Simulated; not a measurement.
# NaCSN: the cost of one run

Method: DFT, PBE, plane-wave PAW, default files, scalar-relativistic, as far as a step names no other.

1 further run of the same task is left out (it didn't finish).

**1. The starting structure**

The structure is orthorhombic, space group Pnma (No. 62). Conventional cell: a = 13.380 Å, b = 4.090 Å, c = 5.660 Å, α = 90.00°, β = 90.00°, γ = 90.00°. Around Na (site symmetry m) lie 3 N at 2.43 to 2.58 Å. Around S (site symmetry m) lie 1 C at 1.64 Å. N (site symmetry m) is surrounded by 1 C at 1.19 Å.

Coordinates:

```cif
data_structure
_symmetry_space_group_name_H-M 'Pnma'
_symmetry_Int_Tables_number 62
_cell_length_a 13.3800
_cell_length_b 4.0900
_cell_length_c 5.6600
_cell_angle_alpha 90.000
_cell_angle_beta 90.000
_cell_angle_gamma 90.000
_cell_volume 309.74
loop_
_atom_site_label
_atom_site_type_symbol
_atom_site_symmetry_multiplicity
_atom_site_Wyckoff_symbol
_atom_site_fract_x
_atom_site_fract_y
_atom_site_fract_z
_atom_site_occupancy
Na1 Na 4 c 0.39495 0.25000 0.93746 1
C1 C 4 c 0.11591 0.25000 0.87392 1
S1 S 4 c 0.18511 0.25000 0.11227 1
N1 N 4 c 0.06685 0.25000 0.69924 1
```

The earlier run gave: gap on the mesh 4.16 eV, largest force 0.010 eV/Å, pressure 0.5 GPa.

Like atoms gathered into sites:

```tsv
site	atoms	first shell	V_zz (10²¹ V/m²)	η	C_Q (MHz)
Na	1, 2, 3, 4	3 N at 2.43–2.58 Å, 3 S at 2.95–2.98 Å	0.44	0.88	1.10 (²³Na)
C	5, 6, 7, 8	1 N at 1.19 Å, 1 S at 1.64 Å, angle 179°; also 2 Na at 3.21 Å	-3.23	0.05	–
S	9, 10, 11, 12	1 C at 1.64 Å; also 3 Na at 2.95–2.98 Å	22.0	0.04	-36.9 (³³S)
N	13, 14, 15, 16	1 C at 1.19 Å; also 3 Na at 2.43–2.58 Å	-3.86	0.05	-1.91 (¹⁴N)
```

C_Q = eQV_zz/h, which is 24.18 MHz for Q = 1 b and V_zz = 10²¹ V/m²; η = (V_xx − V_yy)/V_zz. Nuclear quadrupole moments: year-2017 set (Pyykkö). A dash under C_Q marks elements without a common quadrupolar isotope.

**2. Settings changed: scf.algorithm = density_mixing**

input.yaml reads:

```yaml
crystal:
  lattice:
    - [13.38, 0.0, 0.0]
    - [0.0, 4.09, 0.0]
    - [0.0, 0.0, 5.66]
  atoms:
    - { symbol: Na, position: [0.3949500345, 0.25, 0.9374644271] }
    - { symbol: Na, position: [0.1050499655, 0.75, 0.4374644271] }
    - { symbol: Na, position: [0.8949500345, 0.25, 0.5625355729] }
    - { symbol: Na, position: [0.6050499655, 0.75, 0.0625355729] }
    - { symbol: C, position: [0.1159088875, 0.25, 0.8739179806] }
    - { symbol: C, position: [0.3840911125, 0.75, 0.3739179806] }
    - { symbol: C, position: [0.6159088875, 0.25, 0.6260820194] }
    - { symbol: C, position: [0.8840911125, 0.75, 0.1260820194] }
    - { symbol: S, position: [0.1851087898, 0.25, 0.1122663135] }
    - { symbol: S, position: [0.3148912102, 0.75, 0.6122663135] }
    - { symbol: S, position: [0.6851087898, 0.25, 0.3877336865] }
    - { symbol: S, position: [0.8148912102, 0.75, 0.8877336865] }
    - { symbol: "N", position: [0.0668487763, 0.25, 0.6992367179] }
    - { symbol: "N", position: [0.4331512237, 0.75, 0.1992367179] }
    - { symbol: "N", position: [0.5668487763, 0.25, 0.8007632821] }
    - { symbol: "N", position: [0.9331512237, 0.75, 0.3007632821] }
kpoints:
  mp_grid: { grid: [2, 5, 4] }
scf:
  occupations: { method: fermi_dirac, width: 0.02 }
  algorithm: density_mixing
hamiltonian:
  xc: pbe
  pseudopotentials: { kind: paw }
output:
  forces: true
  stress: true
  populations: true
  efg:
    quadrupole_moments_barn: { Na: 0.104, S: -0.0694, "N": 0.02044 }
    contact_densities: true
```

Started as:

```
dft run input.yaml --threads 1 --pin off --max-ram 3072MiB --backend cpu --events-out ev --progress --plain --runs-dir out
```

**Question.** How long does this run take on 1 thread of an Arm CPU, shared host, and how much memory does it need?

About 38 s, with a peak of 0.67 GiB.
